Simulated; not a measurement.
CdBr2 (R-3m), a sublattice moved along a line

Method: DFT PBE+D3(BJ), scalar-relativistic, plane waves, PAW. Settings: plane waves to 420 eV, k-mesh 9×9×9 (Γ-centred), Gaussian smearing 0.05 eV. No spin polarisation. Energies are free energies at this smearing, counted from the undisturbed cell; pressure is positive in compression.

Zero of the scan (as given, not relaxed at this level; it stands at 1.7 GPa, and it needn't be the usual structure):

```xyz
3
Lattice="1.9750 1.1403 6.2233 -1.9750 1.1403 6.2233 0.0000 -2.2805 6.2233" Properties=species:S:1:pos:R:3 pbc="T T T"
Cd    0.0000    0.0000    0.0000
Br    0.0000    0.0000    4.6675
Br    0.0000    0.0000   14.0025
```

Every Br atom is moved by x along the Cartesian unit vector (0.000, -0.826, 0.564); the cell and all other atoms stay fixed.

| x (Å) | ΔE (meV/cell) | force along x on the moved atoms (eV/Å) | gap on the mesh (eV) |
| --- | --- | --- | --- |
| -0.5000 | 844.0 | 4.63 | 2.33 |
| -0.2500 | 156.3 | 1.39 | 2.72 |
| 0.0000 | 0.0 | 0.00 | 2.88 |
| 0.3750 | 400.8 | -2.62 | 2.53 |

Timing: 4 of the runs behind this (PBE+D3(BJ) single point; inputs of 3 atoms) took 6.5 to 28 s of wall time each, on one thread (processor not recorded). The program was a development build.
